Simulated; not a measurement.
Input of a run:

Contents of input.yaml:

```yaml
crystal:
  lattice:
    - [2.0, 1.1547005384, 8.44]
    - [-2.0, 1.1547005384, 8.44]
    - [0.0, -2.3094010768, 8.44]
  atoms:
    - { symbol: In, position: [0.8886, 0.8886, 0.8886] }
    - { symbol: In, position: [0.0, 0.0, 0.0] }
    - { symbol: Se, position: [0.1719, 0.1719, 0.1719] }
    - { symbol: Se, position: [0.3835, 0.3835, 0.3835] }
hamiltonian:
  xc: revpbe
  pseudopotentials: { kind: paw }
kpoints:
  mp_grid: { grid: [8, 8, 8] }
scf:
  occupations: { method: fermi_dirac, width: 0.05 }
output:
  forces: true
  stress: true
  eigenvalues: true
  write_density: true
  write_potential: true
  elf: true
  volumetric_format: npy
relax:
  f_tol: 0.01
  max_steps: 40
  cell: { stress_tol: 0.05 }
```

Potentials or basis: built-in PAW.

Run with:

```bash
$ dft run input.yaml --threads 2 --pin off --max-ram 5632MiB --backend cpu --events-out ev --progress --plain --runs-dir out
```

(1) Predict the relaxed volume.

(2) Predict the relaxed cell.

## Answers

(1) 39.82 Å³/atom.

(2) a = 11.027 Å, b = 11.027 Å, c = 11.027 Å, α = 21.60°, β = 21.60°, γ = 21.60°.

Caveat: the volume moved by over 15 %; spin-orbit coupling is left out, which moves the levels of the heavy elements; the PAW data sets come from PBE, with cores solved anew for the run's functional, which leaves a small shift of forces and pressure.

Cost: the revPBE cell relaxation behind this (4 atoms in its input) needed 5.8 min (wall time) on 2 threads of Intel Xeon Platinum 8259CL (Skylake/Cascade Lake), with a peak memory of 0.68 GiB. The host was shared with other jobs. The program was a development build.
